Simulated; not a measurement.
# Step by step: TiRu, relaxation of cell and atoms

All numbers below come from an electronic-structure code, DFT, PBEsol, all-electron LAPW, scalar-relativistic.

Command: `dft run input.yaml --threads 1 --pin off --max-ram 2048MiB --backend cpu --events-out ev --progress --plain --runs-dir out` The run took 50 s on 1 thread of Arm Neoverse V1 (shared host), peak memory 0.38 GiB.

```yaml
crystal:
  lattice:
    - [3.067, 0.0, 0.0]
    - [0.0, 3.067, 0.0]
    - [0.0, 0.0, 3.067]
  atoms:
    - { symbol: Ti, position: [0.5, 0.5, 0.5] }
    - { symbol: Ru, position: [0.0, 0.0, 0.0] }
kpoints:
  mp_grid: { grid: [11, 11, 11] }
scf:
  occupations: { method: fermi_dirac, width: 0.05 }
hamiltonian:
  xc: pbesol
  pseudopotentials: { kind: all_electron, lapw: { basis_error: 0.001 } }
output:
  forces: true
  stress: true
relax:
  f_tol: 0.005
  max_steps: 80
  cell: {}
```

The geometry is COD entry 1527977, unchecked; take it as a test cell.

Each frame lists the cell vectors (Å), then Cartesian positions (Å); symmetry keeps all forces zero. Free energies count from the first step, -146442.0914 eV.

The walk took 5 evaluations in all; steps that aren't listed are left out.

Step 1: E = 0.0 meV, P = -4.64 GPa

```
cell 3.0670 0.0000 0.0000 0.0000 3.0670 0.0000 0.0000 0.0000 3.0670
Ti    1.5335    1.5335    1.5335
Ru    0.0000    0.0000    0.0000
```

Step 2:

```
cell 3.0281 0.0000 0.0000 0.0000 3.0281 0.0000 0.0000 0.0000 3.0281
Ti    1.5141    1.5141    1.5141
Ru    0.0000    0.0000    0.0000
```

Task: Give the energy, pressure of step 2.

Result: E = -2.3 meV, P = 4.26 GPa
```
Ti    1.5141    1.5141    1.5141
Ru    0.0000    0.0000    0.0000
```

Task: How does the relaxation end?

Result: It converges, with a = 3.046 Å, b = 3.046 Å, c = 3.046 Å, α = 90.00°, β = 90.00°, γ = 90.00° (conventional cell, space group Pm-3m). The last solve (on a basis chosen afresh for the final cell, so its energy is not quite comparable) gives E = -8.7 meV, P = 0.00 GPa:
```
cell 3.0459 0.0000 0.0000 0.0000 3.0459 0.0000 0.0000 0.0000 3.0459
Ti    1.5229    1.5229    1.5229
Ru    0.0000    0.0000    0.0000
```
